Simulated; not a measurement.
# NbTe2 (P-3m1): a series of runs, part 2 of 2

## (4) Elastic constants, PBEsol

Input file input.yaml:

```yaml
crystal:
  lattice:
    - [3.7204640793, 0.0, 0.0]
    - [-1.8602320396, 3.2220164065, 0.0]
    - [0.0, 0.0, 7.1482664684]
  atoms:
    - { symbol: Te, position: [0.3333333333, 0.6666666667, 0.25436777] }
    - { symbol: Te, position: [0.6666666667, 0.3333333333, 0.74563223] }
    - { symbol: Nb, position: [0.0, 0.0, 0.0] }
kpoints:
  mp_grid: { grid: [6, 6, 3] }
scf:
  occupations: { method: fermi_dirac, width: 0.05 }
hamiltonian:
  xc: pbesol
  pseudopotentials: { kind: all_electron, lapw: { basis_error: 0.002 } }
output:
  forces: true
  stress: true
elastic:
  mode: clamped_ion
  stencil: two_point
```

Potentials or basis: all-electron LAPW, scalar-relativistic.

Command:

```sh
dft run input.yaml --threads 2 --pin off --max-ram 8192MiB --backend cpu --events-out ev --progress --plain --runs-dir out
```

Standard output:

```text
Warning: RAYON_NUM_THREADS=2 ignored (pool sized by the plan → 2); use --threads N
LAPW: plane waves up to 7.836 Å⁻¹, error target 2.0e-3 eV per atom; small_component_spin mean_spin; Nb in spheres of 1.340 Å, 29 of its electrons in bands, Dirac shells []; Te in spheres of 1.390 Å, 24 of its electrons in bands, Dirac shells [] (how accurate: hamiltonian.pseudopotentials.lapw.basis_error, Limitations)
Engine: dft, aarch64-unknown-linux-gnu
Pseudopotentials: kind: all_electron
Pseudopotential: Te, LAPW, valence charge 24, lapw/all_electron/scalar/gaussian/Te, Koelling and Harmon's equation, gaussian nucleus
Pseudopotential: Nb, LAPW, valence charge 29, lapw/all_electron/scalar/gaussian/Nb, Koelling and Harmon's equation, gaussian nucleus
Functional definition: PBEsol
  exchange = pbesol_x
  correlation = pbesol_c
Crystal: 3 atoms, lattice volume = 85.689 Å³
Basis set: ecut = 233.96778513700153 eV, 677 PW (Γ), exchange–correlation at level 2
Bands: 47, of which v1, the nominal top of the filled ones, is band 39 counted from 1 (38 counted from 0)
Symmetry: 12 space group operations
Space group: P-3m1 (ITA 164), of the structure as read, at distance tolerance 4.4e-5 Å
k-points: 17 of 108
Non-local potential: Te, projectors of the file, none
Non-local potential: Nb, projectors of the file, none
Initial density: superposition of atomic densities (chi_scale 0.1, normalization cell, long waves kept (reshape's long-wave potential 0.20 eV rms))
Initial wavefunctions: plane waves of lowest kinetic energy (no species holds an atomic orbital)
Functional: x = pbesol(κ = 0.804, μ = 0.12345679012345678), c = pbesol(β = 0.046)
iter 1 solved again at ethr=2.51e-3 eV; its pass at ethr=1.00e-1 eV (dr2=1.93e0 eV) is discarded
[... 133 lines left out ...]
  k-point 2: bands = ["-330.9662", "-330.9662", "-330.9415", "-180.8289", "-180.8289", "-180.8104", "-180.8039", "-180.8039", "-146.5075", "-146.5075", "-96.6264", "-96.6264", "-96.6264", "-96.6264", "-96.5842", "-96.5842", "-42.7411", "-24.0878", "-24.0868", "-24.0859", "-24.0833", "-24.0549", "-24.0542", "-24.0527", "-24.0519", "-24.0352", "-24.0336", "-18.8450", "-18.8208", "-18.7770", "0.3830", "1.3359", "7.6029", "9.6421", "10.4927", "10.9008", "11.9509", "12.0165", "12.1729", "13.3457", "13.9081", "15.3840", "15.9482", "18.6169", "19.0159", "20.3094", "20.6305"]
  k-point 16: bands = ["-330.9662", "-330.9662", "-330.9415", "-180.8289", "-180.8289", "-180.8104", "-180.8039", "-180.8039", "-146.5075", "-146.5075", "-96.6264", "-96.6264", "-96.6264", "-96.6264", "-96.5842", "-96.5842", "-42.7344", "-24.0861", "-24.0806", "-24.0806", "-24.0794", "-24.0566", "-24.0566", "-24.0556", "-24.0530", "-24.0297", "-24.0297", "-18.8979", "-18.8979", "-18.7445", "1.9947", "1.9947", "8.3756", "8.4109", "8.4109", "9.5472", "10.0236", "10.0236", "13.4658", "13.4658", "13.6711", "15.8093", "15.8093", "17.5217", "18.8701", "18.8701", "20.0353"]
--- Elastic constants: 3 strain directions × 2 members + reference (group order 12) ---
  dense FFT box of the reference and of every strained cell: 20×20×36
  strains applied: 11, 33, 23; error gains: componentwise 1.00 (the most a stress slope's error grows in a printed constant), spectral 1.41 (1 for all six strains in a standard setting)
  C = ∂σ_k/∂η_j (tension-positive GPa; Voigt order 11 22 33 23 13 12):
       106.998     30.728     52.841    -27.271     -0.000      0.000
        30.728    106.998     52.841     27.271      0.000     -0.000
        54.468     54.468    123.922      0.000      0.000     -0.000
       -27.269     27.269     -0.000     64.199     -0.000      0.000
        -0.000      0.000     -0.000      0.000     64.199    -27.269
         0.000      0.000      0.000      0.000    -27.271     38.135
  reference stress σ⁰ (GPa):      4.035      4.035      2.406      0.000     -0.000      0.000
  no Pulay correction (none for the plane-wave cutoff is built on LAPW): the batch's stresses and constants are at fixed plane waves
  C* (energy form; C + prestress term) asymmetry max|C*_kj − C*_jk| = 2.430e-3 GPa — a small one proves nothing (zero by symmetry where the batch's group is 432, −43m or m−3m); a large one is finite-difference/SCF noise where every solve meets its electron count
  moduli (Voigt/Reuss/Hill, GPa): K = 68.22/66.16/67.19   G = 46.63/32.00/39.31   E = 98.69   ν = 0.255
  mechanically stable: yes (min eigenvalue of sym C = 20.94 GPa)
  where every solve meets its electron count the energy-path curvature estimates C_jj along a normal strain and C_jj − ¼(σ⁰_aa + σ⁰_bb) along a shear (ab), closely only under elastic.basis: deformed
  strain η (Voigt 11):  stress-route row diagonal C_11 = 107.00 GPa, energy-path curvature d²(F+E_count)/dδ²/Ω₀ = 106.99 GPa
         δ    σ_11 (GPa)             F (eV)   n_scf  n_hpsi   n_pw
    -2.000e-3       3.8195     -473502.0582030      10   59778    714
     2.000e-3       4.2475     -473502.0495723      10   59660    714
  strain η (Voigt 33):  stress-route row diagonal C_33 = 123.92 GPa, energy-path curvature d²(F+E_count)/dδ²/Ω₀ = 123.92 GPa
         δ    σ_33 (GPa)             F (eV)   n_scf  n_hpsi   n_pw
    -2.000e-3       2.1568     -473502.0564424       9   27603    714
     2.000e-3       2.6525     -473502.0512967       9   27549    714
  strain η (Voigt 23):  stress-route row diagonal C_44 = 64.20 GPa, energy-path curvature d²(F+E_count)/dδ²/Ω₀ = 62.59 GPa
         δ    σ_23 (GPa)             F (eV)   n_scf  n_hpsi   n_pw
    -2.000e-3      -0.1287     -473502.0539350       8   51070    714
     2.000e-3       0.1281     -473502.0539353       8   51085    714
```

Run time: 83 s. Hardware: 2 threads of Arm Neoverse V1, shared host; peak memory 0.46 GiB.

Results:

```yaml
Free_energy: -473502.0540 eV
Pressure: -3.5 GPa
Largest_force: 0.129 eV/Å
Band_gap_on_the_k_mesh: none (metal or under the smearing width)
Voigt_bulk_modulus: 68 GPa
```

Forces on the atoms (eV/Å):
```
Te   0.000  0.000 -0.129
Te   0.000  0.000  0.129
Nb   0.000  0.000  0.000
```

Elastic tensor in Voigt notation (GPa, ions clamped, in the Cartesian axes of the cell as first typed):
```
107  31  53 -27   0   0
 31 107  53  27   0   0
 54  54 124   0   0   0
-27  27   0  64   0   0
  0   0   0   0  64 -27
  0   0   0   0 -27  38
```

Caveat: the k mesh is thin for a metal, which can move the energy by tens of meV per atom; a metal's response needs a denser mesh; the cell is more than 3 GPa from zero pressure, which shifts response properties; elastic constants of metals need much finer meshes, so these are rough; this functional lacks dispersion, which binds the layers, so the pressure and a relaxed spacing across them are unreliable. Spin-orbit coupling is left out, which matters for the levels of Te.

## (5) Summary

| task | potentials or basis | k mesh | cutoff (eV) | basis error allowed | gap on the mesh (eV) | pressure (GPa) | largest force (eV/Å) |
| --- | --- | --- | --- | --- | --- | --- | --- |
| density of states | all-electron PAW datasets made for the crystal | 8 × 8 × 4 | 240 | - | none | -3.5 | 0.13 |
| phonons | all-electron LAPW, scalar-relativistic | 8 × 8 × 4 | 234 | 0.002 eV/atom | none | - | 0.13 |
| elastic constants | all-electron LAPW, scalar-relativistic | 6 × 6 × 3 | 234 | 0.002 eV/atom | none | -3.5 | 0.13 |

Alike in all rows: level PBEsol; no spin polarisation; cell as given; smearing fermi-dirac 0.05 eV.

Caveats: this functional lacks dispersion, which binds the layers, so the pressure and a relaxed spacing across them are unreliable; a metal's response needs a denser mesh (some runs); the program warned that the printed levels may be off, so bands, gaps and densities of states are rough (some runs); the k mesh is thin for a metal, which can move the energy by tens of meV per atom (some runs); the cell is more than 3 GPa from zero pressure, which shifts response properties (some runs); elastic constants of metals need much finer meshes, so these are rough (some runs).

Compare energies only between runs with the same functional and basis.
